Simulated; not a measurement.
Fe: no result

System: Fe, an experimental structure (space group Im-3m); the cell holds 1 atom. The computed pressure is over 10 GPa in size, so the cell is far from the computed equilibrium volume (the chosen U may not suit it). Source: COD entry 9013476; it may be a high-temperature, high-pressure or metastable form.

Level of theory: development build ahead of 0.2.0, DFT, PBE+U, PAW, plane waves, scalar-relativistic.

```yaml
crystal:
  lattice:
    - [-1.443, 1.443, 1.443]
    - [1.443, -1.443, 1.443]
    - [1.443, 1.443, -1.443]
  atoms:
    - { symbol: Fe, position: [0.0, 0.0, 0.0], spin: 4.0 }
magnetization:
  spin_polarized: true
hamiltonian:
  xc: pbe
  pseudopotentials: { kind: paw }
  hubbard: { sites: [{ species: Fe, l: d, u_eff: 4.5 }] }
basis:
  ecutwfc: 420
kpoints:
  mp_grid: { grid: [15, 15, 15] }
scf:
  occupations: { method: fermi_dirac, width: 0.1 }
  lower_state_search: "off"
  algorithm: density_mixing
  max_iter: 50
  mixing: { algorithm: anderson, ndim: 1, beta: 0.3, preconditioner: none }
output:
  forces: true
  stress: true
```

The starting density is a sum of atomic densities.

A static U favours moments and orbital order; the result depends on U and need not be the measured state. With one magnetic atom in the cell its copies can only be parallel; orders in a larger cell may lie lower. Only one magnetic start was run, with no search, so the state need not be the lowest. The U is a test value, not one fitted to this metal, and a U on a metal's d shells tends to overstate moments.

The run was started with:
```sh
dft run input.yaml --threads 2 --pin off --max-ram 5120MiB --backend cpu --events-out ev --progress --plain --runs-dir out
```

Wall time and machine: 2.5 s on 2 threads of INTEL(R) XEON(R) PLATINUM 8581C CPU @ 2.30GHz (Emerald Rapids) (shared host), peak memory 0.32 GiB.

```csv
iteration,Harris–Foulkes energy + 4478 (eV),largest residual (eV),M (μB),absolute moment (μB)
1,0.9132,3.30e-01,3.24,3.33
2,0.7114,4.15e-03,3.02,3.26
3,0.6340,2.17e-03,2.97,3.24
4,0.5894,1.21e-03,2.94,3.21
5,0.5597,9.49e-04,2.93,3.19
6,0.5404,8.42e-04,2.92,3.18
10,0.5072,6.03e-04,2.88,3.13
14,0.4955,3.33e-04,2.85,3.09
19,0.4891,1.49e-04,2.82,3.06
23,0.4867,7.94e-05,2.80,3.04
28,0.4852,3.59e-05,2.78,3.02
32,0.4847,1.87e-05,2.77,3.02
37,0.4843,8.09e-06,2.77,3.01
41,0.4842,4.09e-06,2.77,3.00
46,0.4842,1.72e-06,2.76,3.00
47,0.4841,1.45e-06,2.76,3.00
48,0.4841,1.22e-06,2.76,3.00
49,0.4841,1.02e-06,2.76,3.00
50,0.4841,8.59e-07,2.76,3.00
```

The run ends with: did not converge after 50 iterations: onsite_residual = 1.01e-5 (threshold 1.00e-7), under the density mixer `anderson` [...]

Task: What is going wrong, and which changes make it converge?

Result: The density has nearly settled (residual 8.6e-07 eV after 50 iterations), but the on-site occupations lag behind it. The test that isn't met at the end is that of the on-site occupations (PAW one-centre and Hubbard) (residual 1.01e-5 eV). The setting at fault is “linear mixing, β 0.3, no preconditioner”: with the default settings (MSR1 mixing, preconditioner none) the same cell converges in 10 iterations, spin-polarised, site moments Fe1 2.87 μB, total 2.76 μB per cell, no gap on the k-mesh. With simple mixing and a small β each step removes only a small part of the error. Changes that cure it: mixing history raised to 8 (13 iterations); iteration limit raised to 200 (77 iterations). No help: Kerker preconditioner added (still too slow, last residual 3e-06 eV).
